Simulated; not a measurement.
Write the native input for the program that does the following.

| Quantity | Value |
| --- | --- |
| Task | band structure |
| Functional | PBEsol |
| Potentials or basis | built-in PAW |
| Cutoff | 420 eV (not typed: the program's choice for these potentials) |
| k mesh | 8 × 8 × 8 |
| Occupations | fermi-dirac, width 0.05 eV |
| Spin | collinear spin, ferromagnetic start |
| Starting moments | [1.0, 0.0] μB |
| Path | [["G", "X", "W", "K", "G", "L", "U", "W", "L", "K"], ["U", "X"]] |
| Points for each segment of the path | 14 |

YbP:

```
Yb P
1.0
     0.00000    2.77575    2.77575
     2.77575    0.00000    2.77575
     2.77575    2.77575    0.00000
Yb P
1 1
Direct
  0.50000 0.50000 0.50000
  0.00000 0.00000 0.00000
```

These files were run (other wordings do the same):

input.yaml

```yaml
crystal:
  lattice:
    - [0.0, 2.77575, 2.77575]
    - [2.77575, 0.0, 2.77575]
    - [2.77575, 2.77575, 0.0]
  atoms:
    - { symbol: Yb, position: [0.5, 0.5, 0.5], spin: 1.0 }
    - { symbol: P, position: [0.0, 0.0, 0.0] }
hamiltonian:
  xc: pbesol
  pseudopotentials: { kind: paw }
magnetization:
  spin_polarized: true
kpoints:
  mp_grid: { grid: [8, 8, 8] }
  band_path:
    path:
      - [[0.0, 0.0, 0.0], [0.5, 0.0, 0.5], [0.5, 0.25, 0.75], [0.375, 0.375, 0.75], [0.0, 0.0, 0.0], [0.5, 0.5, 0.5], [0.625, 0.25, 0.625], [0.5, 0.25, 0.75], [0.5, 0.5, 0.5], [0.375, 0.375, 0.75]]
      - [[0.625, 0.25, 0.625], [0.5, 0.0, 0.5]]
    npoints: 14
scf:
  occupations: { method: fermi_dirac, width: 0.05 }
  n_extra_bands: 6
output:
  forces: true
  stress: true
  eigenvalues: true
  fatbands: true
```

Potentials or basis: built-in PAW.

Run with:

```console
$ dft run input.yaml --threads 2 --pin off --max-ram 5632MiB --backend cpu --events-out ev --progress --plain --runs-dir out
```

It gave:

```yaml
Pressure: -1.3 GPa
Band_gap_on_the_k_mesh: none (metal or under the smearing width)
Net_moment: 0.00 μB per cell
Absolute_moment: 0.00 μB per cell
```

Caveat: spin-orbit coupling is left out, which moves the levels of the heavy elements; without U or exact exchange the f levels are misplaced, which can close gaps and shift moments and volumes; the PAW data sets come from PBE, with cores solved anew for the run's functional, which leaves a small shift of forces and pressure; the starting moments weren't kept.

Run time: 7.5 s on 2 threads of Intel(R) Xeon(R) Platinum 8259CL CPU @ 2.50GHz (Skylake/Cascade Lake), with other jobs on the host, peak memory 0.45 GiB.
